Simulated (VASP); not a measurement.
# K2NaInF6 (Fm-3m) in VASP: single point with LDA

Aim: the single point of K2NaInF6 with LDA.

All numbers are computed with VASP 6.6.1; they aren't measurements. Logs are shortened: lines on timing, memory, paths and dates and some standing lists are left out, and cuts for length are marked.

### Step 1. Starting point

It takes space group Fm-3m (No. 225, cubic). The conventional cell has a = 8.732 Å, b = 8.732 Å, c = 8.732 Å, α = 90.00°, β = 90.00°, γ = 90.00°. In (site symmetry m-3m) is surrounded by 6 F at 2.10 Å. Around K (site symmetry -43m) lie 12 F at 3.09 Å. Na (site symmetry m-3m) has 6 F at 2.27 Å as nearest neighbours. F (site symmetry 4mm) is surrounded by 1 In at 2.10 Å and 1 Na at 2.27 Å.

The cell comes from a database or a generator and needn't be the stable form of this composition.

### Step 2. Single point, LDA

File INCAR:

```
PREC = Accurate ; ENCUT = 550
EDIFF = 1E-7 ; ISMEAR = 0
SIGMA = 0.05 ; LREAL = False
LASPH = True ; NELM = 80
ALGO = Normal ; ISIF = 2
LWAVE = False ; LCHARG = False
NBANDS = 52
```

File KPOINTS:

```
regular mesh
0
Gamma
  5 5 5
```

File POSCAR:

```
K2NaInF6
1.0
    0.0000000000      4.3657920000      4.3657920000
    4.3657920000      0.0000000000      4.3657920000
    4.3657920000      4.3657920000      0.0000000000
In K Na F
1 2 1 6
Cartesian
    0.0000000000      0.0000000000      0.0000000000
    2.1828960000      2.1828960000      2.1828960000
    6.5486880000      6.5486880000      6.5486880000
    4.3657920000      4.3657920000      4.3657920000
    4.3657920000      4.3657920000      6.6314983427
    4.3657920000      6.6314983427      4.3657920000
    4.3657920000      2.1000856573      4.3657920000
    6.6314983427      4.3657920000      4.3657920000
    4.3657920000      4.3657920000      2.1000856573
    2.1000856573      4.3657920000      4.3657920000
```

Potentials or basis: VASP PAW LDA potentials, release 64 (In_d_GW, K_sv_GW, Na_sv_GW, F_GW).

Started as:

```
$ cat potpaw_LDA.64/In_d_GW/POTCAR potpaw_LDA.64/K_sv_GW/POTCAR potpaw_LDA.64/Na_sv_GW/POTCAR potpaw_LDA.64/F_GW/POTCAR > POTCAR
$ mpirun -np 1 vasp_std > vasp.out
```

OUTCAR:

```text
PREC = Accurate
   ENCUT = 550
   EDIFF = 1E-7
   ISMEAR = 0
   LREAL = False
   LASPH = True
   NELM = 80
   ISIF = 2

 ion  position               nearest neighbor table
   1  0.000  0.000  0.000-   5 2.10   6 2.10   7 2.10   8 2.10   9 2.10  10 2.10
   2  0.250  0.250  0.250-
   3  0.750  0.750  0.750-
   4  0.500  0.500  0.500-   5 2.27   6 2.27   7 2.27   8 2.27   9 2.27  10 2.27
   5  0.759  0.759  0.241-   1 2.10   4 2.27
   6  0.759  0.241  0.759-   1 2.10   4 2.27
   7  0.241  0.759  0.241-   1 2.10   4 2.27
   8  0.241  0.759  0.759-   1 2.10   4 2.27
   9  0.241  0.241  0.759-   1 2.10   4 2.27
  10  0.759  0.241  0.241-   1 2.10   4 2.27

  LATTYP: Found a face centered cubic cell.
 ALAT       =     8.7315840000

  Lattice vectors:

 A1 = (   0.0000000000,   4.3657920000,   4.3657920000)
 A2 = (   4.3657920000,   0.0000000000,   4.3657920000)
 A3 = (   4.3657920000,   4.3657920000,   0.0000000000)

Analysis of symmetry for initial positions (statically):
=====================================================================
 Subroutine PRICEL returns:
 Original cell was already a primitive cell.

 Routine SETGRP: Setting up the symmetry group for a
 face centered cubic supercell.

 Subroutine GETGRP returns: Found 48 space group operations
 (whereof 48 operations were pure point group operations)
 out of a pool of 48 trial point group operations.

The static configuration has the point symmetry O_h .

Analysis of symmetry for dynamics (positions and initial velocities):
=====================================================================
 Subroutine PRICEL returns:
 Original cell was already a primitive cell.

 Routine SETGRP: Setting up the symmetry group for a
 face centered cubic supercell.

 Subroutine GETGRP returns: Found 48 space group operations
 (whereof 48 operations were pure point group operations)
 out of a pool of 48 trial point group operations.

The dynamic configuration has the point symmetry O_h .

 Subroutine INISYM returns: Found 48 space group operations
 (whereof 48 operations are pure point group operations),
 and found     1 'primitive' translations

----------------------------------------------------------------------------------------

                                     Primitive cell

  volume of cell :     166.4252

  direct lattice vectors                    reciprocal lattice vectors
     0.000000000  4.365792000  4.365792000    -0.114526757  0.114526757  0.114526757
     4.365792000  0.000000000  4.365792000     0.114526757 -0.114526757  0.114526757
     4.365792000  4.365792000  0.000000000     0.114526757  0.114526757 -0.114526757

  length of vectors
     6.174162257  6.174162257  6.174162257     0.198366162  0.198366162  0.198366162

  position of ions in fractional coordinates (direct lattice)
     0.000000000  0.000000000  0.000000000
     0.250000000  0.250000000  0.250000000
     0.750000000  0.750000000  0.750000000
     0.500000000  0.500000000  0.500000000
     0.759484000  0.759484000  0.240516000
     0.759484000  0.240516000  0.759484000
     0.240516000  0.759484000  0.240516000
     0.240516000  0.759484000  0.759484000
     0.240516000  0.240516000  0.759484000
     0.759484000  0.240516000  0.240516000

  ion indices of the primitive-cell ions
   primitive index   ion index
                 1           1
                 2           2
                 3           3
                 4           4
                 5           5
                 6           6
                 7           7
                 8           8
                 9           9
                10          10

----------------------------------------------------------------------------------------

 KPOINTS: regular mesh

Automatic generation of k-mesh.
 Grid dimensions read from file:
 generate k-points for:    5    5    5

 Generating k-lattice:

  Cartesian coordinates                     Fractional coordinates (reciprocal lattice)
    -0.022905351  0.022905351  0.022905351     0.200000000  0.000000000  0.000000000
     0.022905351 -0.022905351  0.022905351     0.000000000  0.200000000  0.000000000
     0.022905351  0.022905351 -0.022905351     0.000000000  0.000000000  0.200000000

  Length of vectors
     0.039673232  0.039673232  0.039673232

  Shift w.r.t. Gamma in fractional coordinates (k-lattice)
     0.000000000  0.000000000  0.000000000

 Subroutine IBZKPT returns following result:
 ===========================================

 Found     10 irreducible k-points:

 Following reciprocal coordinates:
            Coordinates               Weight
  0.000000  0.000000  0.000000      1.000000
  0.200000  0.000000  0.000000      8.000000
  0.400000  0.000000  0.000000      8.000000
  0.200000  0.200000  0.000000      6.000000
  0.400000  0.200000  0.000000     24.000000
 -0.400000  0.200000  0.000000     24.000000
 -0.200000  0.200000  0.000000     12.000000
  0.400000  0.400000  0.000000      6.000000
 -0.400000  0.400000  0.000000     12.000000
 -0.400000  0.400000  0.200000     24.000000
   k-points           NKPTS =     10   k-points in BZ     NKDIM =     10   number of bands    NBANDS=     52
   number of dos      NEDOS =    301   number of ions     NIONS =     10
   total plane-waves  NPLWV = 110592
   dimension x,y,z NGX =    48 NGY =   48 NGZ =   48
   dimension x,y,z NGXF=    96 NGYF=   96 NGZF=   96
   ions per type =               1   2   1   6
   NGX,Y,Z   is equivalent  to a cutoff of  12.92, 12.92, 12.92 a.u.
   NGXF,Y,Z  is equivalent  to a cutoff of  25.85, 25.85, 25.85 a.u.
 SYSTEM =  unknown system
   PREC   = accura    normal or accurate (medium, high low for compatibility)
   ISTART =      0    job   : 0-new  1-cont  2-samecut
   ICHARG =      2    charge: 1-file 2-atom 10-const
   ISPIN  =      1    spin polarized calculation?
   LNONCOLLINEAR =      F non collinear calculations
   LSORBIT =      F    spin-orbit coupling
   LASPH  =      T    aspherical Exc in radial PAW
   ENCUT  =  550.0 eV  40.42 Ry    6.36 a.u.  11.81 11.81 11.81*2*pi/ulx,y,z
   NELM   =     80;   NELMIN=  2; NELMDL= -5     # of ELM steps
   EDIFF  = 0.1E-06   stopping-criterion for ELM
   LREAL  =      F    real-space projection
   EDIFFG = 0.1E-05   stopping-criterion for IOM
   NSW    =      0    number of steps for IOM
   IBRION =     -1    ionic relax: 0-MD 1-quasi-New 2-CG
   NFREE  =      0    steps in history (QN), initial steepest desc. (CG)
   ISIF   =      2    stress and relaxation
   ISYM   =      2    0-nonsym 1-usesym 2-fastsym
   POTIM  = 0.5000    time-step for ionic-motion
   TEBEG  =    0.0;   TEEND  =   0.0 temperature during run
   PSTRESS=    0.0 pullay stress
   NELECT =      82.0000    total number of electrons
   NUPDOWN=      -1.0000    fix difference up-down
   EMIN   =  10.00;   EMAX   =-10.00  energy-range for DOS
   EFERMI =   0.00;   METHOD = LEGACY
   ISMEAR =     0;   SIGMA  =   0.05  broadening in eV -4-tet -1-fermi 0-gaus
   EFERMI_NEDOS =   21; number of points for ismear=-14 and -15
   IALGO  =     38    algorithm
   IMIX   =      4    mixing-type and parameters
     AMIX     =   0.40;   BMIX     =  1.00
     AMIX_MAG =   1.60;   BMIX_MAG =  1.00
  volume/ion in A,a.u.               =      16.64       112.31
  Fermi-wavevector in a.u.,A,eV,Ry     =   1.293023  2.443460 22.747713  1.671910
  Thomas-Fermi vector in A             =   2.424695
   LORBIT       =      0    0 simple, 1 ext, 2 COOP (PROOUT), +10 PAW based schemes
   GGA     = CA    functional components
   LHFCALC =     F    Hartree Fock is set to
   AEXX    =    0.0000 exact exchange contribution
   IVDW    =     0    specifies the selected vdW correction
   LEPSILON=     F    determine dielectric tensor
   LRPA    =     F    only Hartree local field effects (RPA)
 non-spin polarized calculation
 Gauss-broadening in eV      SIGMA  =   0.05
  energy-cutoff  :      550.00
  volume of cell :      166.43
 maximum number of plane-waves:      4909
   NGX = 23   NGY = 23   NGZ = 23

 number of electron      81.9999928 magnetization

 Free energy of the ion-electron system (eV)
  ---------------------------------------------------
  ext. energy  EPLUGINS =         0.00000000
  ---------------------------------------------------
  free energy    TOTEN  =       -55.51079831 eV

  energy without entropy =      -55.51079831  energy(sigma->0) =      -55.51079831

 E-fermi :  -1.3052     XC(G=0):  -9.4079

 val. band max:       -1.6315605122   @ k =   0.0000   0.0000   0.0000
 cond. band min:       3.3181082678   @ k =   0.0000   0.0000   0.0000
 fundamental gap:      4.9496687800
 Fermi energy:        -1.3051980857

 k-point     1 :       0.0000    0.0000    0.0000
  band No.  band energies     occupation
      1     -47.4344      2.00000
      2     -27.3642      2.00000
      3     -27.3482      2.00000
      4     -20.9071      2.00000
      5     -20.7412      2.00000
      6     -20.7412      2.00000
[... 44 lines left out ...]
     51       9.9048      0.00000
     52       9.9216      0.00000

 k-point     2 :       0.2000    0.0000    0.0000
  band No.  band energies     occupation
      1     -47.4343      2.00000
      2     -27.3624      2.00000
      3     -27.3494      2.00000
      4     -20.9385      2.00000
      5     -20.7600      2.00000
      6     -20.7600      2.00000
[... 44 lines left out ...]
     51       9.9130      0.00000
     52      10.1064      0.00000

 k-point     3 :       0.4000    0.0000    0.0000
  band No.  band energies     occupation
      1     -47.4343      2.00000
      2     -27.3579      2.00000
      3     -27.3530      2.00000
      4     -20.9737      2.00000
      5     -20.7833      2.00000
      6     -20.7833      2.00000
[... 44 lines left out ...]
     51       9.7705      0.00000
     52       9.8074      0.00000

 k-point     4 :       0.2000    0.2000    0.0000
  band No.  band energies     occupation
      1     -47.4343      2.00000
      2     -27.3620      2.00000
      3     -27.3497      2.00000
      4     -20.9310      2.00000
      5     -20.7432      2.00000
      6     -20.7432      2.00000
[... 44 lines left out ...]
     51       9.9365      0.00000
     52      10.1367      0.00000

 k-point     5 :       0.4000    0.2000    0.0000
  band No.  band energies     occupation
      1     -47.4343      2.00000
      2     -27.3589      2.00000
      3     -27.3519      2.00000
      4     -20.9403      2.00000
      5     -20.7747      2.00000
      6     -20.7623      2.00000
[... 44 lines left out ...]
     51       9.9388      0.00000
     52      10.0689      0.00000

 k-point     6 :      -0.4000    0.2000    0.0000
  band No.  band energies     occupation
      1     -47.4343      2.00000
      2     -27.3557      2.00000
      3     -27.3547      2.00000
      4     -20.9542      2.00000
      5     -20.7841      2.00000
      6     -20.7677      2.00000
[... 44 lines left out ...]
     51       9.9152      0.00000
     52       9.9411      0.00000

 k-point     7 :      -0.2000    0.2000    0.0000
  band No.  band energies     occupation
      1     -47.4343      2.00000
      2     -27.3599      2.00000
      3     -27.3512      2.00000
      4     -20.9534      2.00000
      5     -20.7828      2.00000
      6     -20.7444      2.00000
[... 44 lines left out ...]
     51       9.7211      0.00000
     52       9.9736      0.00000

 k-point     8 :       0.4000    0.4000    0.0000
  band No.  band energies     occupation
      1     -47.4343      2.00000
      2     -27.3583      2.00000
      3     -27.3520      2.00000
      4     -20.8752      2.00000
      5     -20.7468      2.00000
      6     -20.7468      2.00000
[... 44 lines left out ...]
     51       9.9555      0.00000
     52      10.1461      0.00000

 k-point     9 :      -0.4000    0.4000    0.0000
  band No.  band energies     occupation
      1     -47.4343      2.00000
      2     -27.3567      2.00000
      3     -27.3534      2.00000
      4     -20.8946      2.00000
      5     -20.7642      2.00000
      6     -20.7455      2.00000
[... 44 lines left out ...]
     51      10.0329      0.00000
     52      10.1025      0.00000

 k-point    10 :      -0.4000    0.4000    0.2000
  band No.  band energies     occupation
      1     -47.4343      2.00000
      2     -27.3565      2.00000
      3     -27.3538      2.00000
      4     -20.9226      2.00000
      5     -20.7698      2.00000
      6     -20.7462      2.00000
[... 44 lines left out ...]
     51       9.8882      0.00000
     52      10.0464      0.00000

------------------------ aborting loop because EDIFF is reached ----------------------------------------

  FORCE on cell =-STRESS in cart. coord.  units (eV):
  Direction    XX          YY          ZZ          XY          YZ          ZX
  --------------------------------------------------------------------------------------
  -------------------------------------------------------------------------------------
  Total       -7.2079268     -7.2079268     -7.2079268      0.0000000      0.0000000     -0.0000000
  in kB      -69.3907901    -69.3907901    -69.3907901      0.0000000      0.0000000     -0.0000000
  external PRESSURE =     -69.3907901 kB  Pullay stress =       0.0000000 kB

 VOLUME and BASIS-vectors are now :
 -----------------------------------------------------------------------------
  energy-cutoff  :      550.00
  volume of cell :      166.43
      direct lattice vectors                 reciprocal lattice vectors
     0.000000000  4.365792000  4.365792000    -0.114526757  0.114526757  0.114526757
     4.365792000  0.000000000  4.365792000     0.114526757 -0.114526757  0.114526757
     4.365792000  4.365792000  0.000000000     0.114526757  0.114526757 -0.114526757

 POSITION                                       TOTAL-FORCE (eV/Angst)
 -----------------------------------------------------------------------------------
      0.00000      0.00000      0.00000        -0.000000      0.000000     -0.000000
      2.18290      2.18290      2.18290         0.000000      0.000000     -0.000000
      6.54869      6.54869      6.54869        -0.000000     -0.000000     -0.000000
      4.36579      4.36579      4.36579         0.000000      0.000000      0.000000
      4.36579      4.36579      6.63150         0.000000      0.000000      0.376883
      4.36579      6.63150      4.36579         0.000000      0.376883      0.000000
      4.36579      2.10009      4.36579         0.000000     -0.376883      0.000000
      6.63150      4.36579      4.36579         0.376883      0.000000      0.000000
      4.36579      4.36579      2.10009         0.000000      0.000000     -0.376883
      2.10009      4.36579      4.36579        -0.376883      0.000000      0.000000
 -----------------------------------------------------------------------------------
    total drift:                                0.000000      0.000000      0.000000

  FREE ENERGIE OF THE ION-ELECTRON SYSTEM (eV)
  ---------------------------------------------------
  free  energy   TOTEN  =       -55.5107983065 eV

  energy  without entropy=      -55.5107983065  energy(sigma->0) =      -55.51079831
```

Run time: 2.1 min. Hardware: 1 thread of Intel Xeon Platinum 8559C (Emerald Rapids), shared host; peak memory 0.32 GiB.

What came out:

| Item | Value |
| --- | --- |
| Free energy | -55.5108 eV |
| Largest force | 0.377 eV/Å |
| Band gap on the k mesh | 4.95 eV, direct |

Forces in eV/Å, atoms in the order of the input:
```
In   0.000  0.000  0.000
K    0.000  0.000  0.000
K    0.000  0.000  0.000
Na   0.000  0.000  0.000
F    0.000  0.000  0.377
F    0.000  0.377  0.000
F    0.000 -0.377  0.000
F    0.377  0.000  0.000
F    0.000  0.000 -0.377
F   -0.377  0.000  0.000
```

Levels at points of the mesh, in eV from the valence-band top:
```
           k point  band 37  band 38  band 39  band 40  band 41  band 42  band 43  band 44  band 45  band 46
(0.00, 0.00, 0.00)    -0.18    -0.18     0.00     0.00     0.00     4.95     9.17     9.19     9.19     9.19
```

Caveat: the cutoff is under 1.25 times the usual one of these potentials, so pressure, stress and relaxed cells hold a basis-set (Pulay) error; spin-orbit coupling is left out, which moves the levels of the heavy elements; an odd mesh through Γ misses points on the zone boundary, where band edges often lie.
